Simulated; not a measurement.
CoO: equation of state with LDA

Crystal: CoO.

```
CELL_PARAMETERS angstrom
0.00000 2.13150 2.13150
2.13150 0.00000 2.13150
2.13150 2.13150 0.00000
ATOMIC_POSITIONS crystal
Co 0.00000 0.00000 0.00000
O 0.50000 0.50000 0.50000
```

| Property | Result |
| --- | --- |
| Program | unnamed code |
| Task | equation of state |
| Functional | LDA |
| Potentials or basis | PseudoDojo LDA |
| Cutoff | 1306 eV |
| Density cutoff | 5225 eV |
| k mesh | 11 × 11 × 11 |
| Occupations | fermi-dirac, width 0.05 eV |
| Spin | collinear spin, ferromagnetic start |
| Starting moments | [2.0, 0.0] μB |

```json
{
 "Equilibrium volume": "8.43 Å³/atom (rough: see the caveat)",
 "Bulk modulus": "161 GPa (rough)"
}
```

Energy against volume, from the lowest point:
```
volume (Å³/atom)  energy (meV/atom)
           9.103               0.00
           9.297              15.89
           9.490              34.99
           9.684              57.36
           9.878              82.65
          10.071             110.64
          10.265             141.17
```

All runs of the series together: 31 s on 2 threads of Intel(R) Xeon(R) Platinum 8488C (Sapphire Rapids) (shared host).

Caveat: the fit is doubtful: noisy points or a state that changes with volume; the minimum lies near or beyond the end of the volumes run.
